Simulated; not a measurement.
**SCF settings study, TiO₂**

We look at TiO₂: a measured crystal structure (space group P4_2/mnm), with 6 atoms per cell. Source: COD entry 9004142; it may be a high-temperature, high-pressure or metastable form.

```
Ti O
1.0
     4.60300    0.00000    0.00000
     0.00000    4.60300    0.00000
     0.00000    0.00000    2.96600
Ti O
2 4
Cartesian
  0.0000 0.0000 0.0000
  2.3015 2.3015 1.4830
  1.4016 1.4016 0.0000
  0.8999 3.7031 1.4830
  3.2014 3.2014 0.0000
  3.7031 0.8999 1.4830
```

Numbers behind element symbols give the atom's place in this list.

These are results of a development build ahead of 0.2.0, DFT, PBE, PAW, plane waves, scalar-relativistic, not measurements.

```json
{"Plane-wave cutoff": "420 eV", "k-point mesh": "4×4×6 (Γ-centred)", "Occupations": "Fermi–Dirac smearing, 0.03 eV", "Spin": "off"}
```

The starting density is a sum of atomic densities corrected by a trained network, so it is already close to self-consistency.

Gaps of semilocal functionals run low against measured ones.

Launched as:
```sh
dft run input.yaml --threads 2 --pin off --max-ram 5120MiB --backend cpu --events-out ev --progress --plain --runs-dir out
```

Machine: 2 threads of Arm Neoverse V2 (shared host).

Each row changes the named settings. The search for lower states is off throughout, and rows that name a mixer don't switch to direct minimisation unless they say so. “A, then B” is a new run with the settings A changed by B. Counts include iterations that the program adds to test a close or to solve more bands, and some failed runs stop two short of their limit.

| settings | iteration limit | outcome | wall time (s) | result against the default run |
| --- | --- | --- | --- | --- |
| default SCF settings | default | converged in 6 iterations | 1.4 | reference |
| iteration limit 5 | 5 | not converged after 5 iterations | 0.87 | cut off early |
| iteration limit 5, then iteration limit raised to 200 | 200 | converged in 6 iterations | 1 | the same free energy |
| fixed occupations | 80 | converged in 6 iterations | 0.96 | free energy unchanged, zero-width estimate unchanged |
| Broyden, β 0.7, history 3, no preconditioner | 80 | converged in 6 iterations | 1.1 | the same free energy |
| Fermi–Dirac width 0.001 eV, no switch to direct minimisation | 80 | converged in 6 iterations | 1 | free energy unchanged, zero-width estimate unchanged |
| linear mixing, β 0.3, no preconditioner | 80 | converged in 13 iterations | 1.5 | the same free energy |
| Broyden, β 0.5, history 4, no preconditioner | 80 | converged in 6 iterations | 1 | the same free energy |
| Broyden, β 2.0, history 8 | 80 | input refused | 0.02 | invalid value for `scf.mixing.beta`: must be finite and in (0, 1]; got 2 |
| Broyden, β 2.0, history 8, then β lowered to 0.5 | 80 | converged in 7 iterations | 1.2 | the same free energy |
| Anderson, β 1.0, history 12, no preconditioner | 80 | converged in 6 iterations | 1 | the same free energy |
| Broyden, β 0.3, preconditioner Kerker scaled by the density of states | 80 | converged in 6 iterations | 1.1 | the same free energy |
| linear mixing, β 0.5, no preconditioner | 80 | not converged after 80 iterations | 24 | cycles |
| linear mixing, β 0.5, no preconditioner, then Kerker preconditioner added | 80 | converged in 15 iterations | 1.5 | the same free energy |
| linear mixing, β 0.5, no preconditioner, then β lowered to 0.125 | 80 | converged in 33 iterations | 2.5 | the same free energy |
| linear mixing, β 0.5, no preconditioner, then mixing history raised to 8 | 80 | converged in 6 iterations | 1 | the same free energy |
| linear mixing, β 0.5, no preconditioner, then a switch to direct minimisation allowed after 20 iterations, with a limit of 80 | 80 | converged in 28 iterations | 13 | the same free energy |

With the default settings (MSR1 mixing, preconditioner Resta) the run converges, with a gap of 1.86 eV on the k-mesh. At the default threshold and band count the same state takes 6 iterations at best (“default SCF settings”) and 33 at worst (“linear mixing, β 0.5, no preconditioner, then β lowered to 0.125”). 3 of 17 runs gave no result.
